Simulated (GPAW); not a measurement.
## TiRu in GPAW: convergence with density grid spacing (A)

Input of the first run (density grid spacing (A) 0.24); the others differ in this setting and in those tied to it:

run.py

```python
from ase.dft.bandgap import bandgap
from ase.io import read, write
from ase.units import GPa
from gpaw import GPAW, PW

atoms = read('TiRu.xyz')

calc = GPAW(mode=PW(600),
            h=0.24,
            xc='PBE',
            kpts={'size': (9, 9, 9), 'gamma': True},
            occupations={'name': 'fermi-dirac', 'width': 0.05},
            nbands=27,
            convergence={'density': 1e-05, 'energy': 1e-05},
            maxiter=100,
            txt='gpaw.txt')
atoms.calc = calc
energy = atoms.get_potential_energy()
forces = atoms.get_forces()
stress = atoms.get_stress()
calc.write('gs.gpw')
write('result.traj', atoms)
print(f'Energy: {energy:.6f} eV')
print('Forces (eV/A):')
print(forces.round(4))
print('Stress (GPa):', (stress / GPa).round(3))
print('Fermi level:', round(calc.get_fermi_level(), 4), 'eV')
print(f'Gap: {bandgap(calc)[0]:.4f} eV, direct: {bandgap(calc, direct=True)[0]:.4f} eV')
```

File TiRu.xyz:

```xyz
2
Lattice="3.0670000000 0.0000000000 0.0000000000 0.0000000000 3.0670000000 0.0000000000 0.0000000000 0.0000000000 3.0670000000" Properties=species:S:1:pos:R:3 pbc="T T T"
Ru     0.0000000000      0.0000000000      0.0000000000
Ti     1.5335000000      1.5335000000      1.5335000000
```

Potentials or basis: GPAW PAW data sets (gpaw-data 1.2.1), pw.

The run is started by

```sh
$ OMP_NUM_THREADS=1 python run.py
```

Hardware: 1 thread of Arm Neoverse V2, on a shared host.

```
density grid spacing (A)  energy less the tightest run, at zero smearing (meV/atom)  pressure (GPa)  SCF cycles  CPU time (s)  peak memory (GiB)
                    0.24                                                       0.64            3.03          10            11               0.15
                     0.2                                                       0.29            3.10          10            12               0.15
                    0.17                                                       0.12            3.09          10            15               0.16
                    0.15                                                       0.10            3.09          10            22               0.17
                    0.13                                                       0.05            3.09          10            25               0.18
                    0.11                                                       0.02            3.09          10            37               0.21
                    0.09                                                       0.00            3.09          10            74               0.29
```

Against the tightest run, the energy stays within 1 meV/atom from 0.24 on; the pressure stays within 0.1 GPa from 0.24 on. The tightest run that finished is the yardstick and may itself not be fully converged.
